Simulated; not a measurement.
## SnF2, a database entry at a rescaled volume

```xyz
12
Lattice="5.0672 0.0000 0.0000 0.0000 5.2199 0.0000 0.0000 0.0000 8.6108" Properties=species:S:1:pos:R:3 pbc="T T T"
F     2.7414    0.8508    8.5763
F     4.8595    4.3690    4.2710
F     0.2078    1.7591    0.0344
F     2.3259    3.4608    4.3398
Sn    1.3884    0.1201    1.1194
Sn    1.1452    5.0998    5.4248
Sn    3.9220    2.4899    7.4914
Sn    3.6788    2.7300    3.1860
F     1.9154    1.0544    3.3152
F     0.6182    4.1655    7.6206
F     4.4490    1.5555    5.2956
F     3.1518    3.6644    0.9902
```

Method: r2SCAN, no spin polarisation; PAW, plane waves to 500 eV, 5×5×3 Γ-centred mesh, methfessel-paxton occupations (width 0.0819 eV), atoms fixed.

(1) Give the Bader charges.

(2) Which atom feels the largest force, and which way?

(3) What does the stress say?

(4) What is the formation energy?

(5) Which orbitals make up the band edges?

(6) Describe some of the short contacts.

(7) Is there a gap, and of what kind?

Origin: a database entry at a rescaled volume. Caveats: no spin-orbit coupling, which can shift this gap by tenths of an eV; forces this large suggest misplaced atoms in the database entry; atoms or cell far from equilibrium.

Results:

(1) Bader charges in e: Sn +1.62, F -0.83 to -0.78. In the mean Sn gives up most and F takes most.

(2) The largest is on Sn5 (and as large on other atoms): 2.49 eV/Å, components (-1.50, -1.81, 0.84). It makes 154° with the line to a nearest neighbour, F1 at 1.92 Å, pointing away from it.

(3) The pressure is 2.3 GPa (compression positive), so with the atoms held at these fractions the cell would first expand; the forces are large, so a full relaxation may end otherwise. The principal stresses 0.5, 2.0, 4.4 GPa differ, so its shape would change too.

(4) -2.23 eV an atom against the elements' usual phases (free molecules for gases, crystals otherwise, with no correction for O₂ or N₂), so it is bound against them; other compounds may still compete. Relaxing would lower it.

(5) Within 0.7 eV of the edges, the states project mainly on Sn s (47 %), F p (37 %) and Sn p (15 %) below the gap and on Sn p (81 %) above it.

(6) F–Sn at 1.92 Å: least valence density 0.79 e/Å³ and ELF 0.17 there. F–F at 2.65 Å: least valence density 0.10 e/Å³ and ELF 0.03 there, a closed-shell (ionic or weak) contact. Both are smooth PAW fields, read partly inside the augmentation spheres.

(7) The gap is 3.31 eV, indirect (the least direct gap found is 3.74 eV).

Run time: the run behind this (12 atoms in its input) took 4.5 min (wall time) on one thread (processor not recorded). The program was a development build.
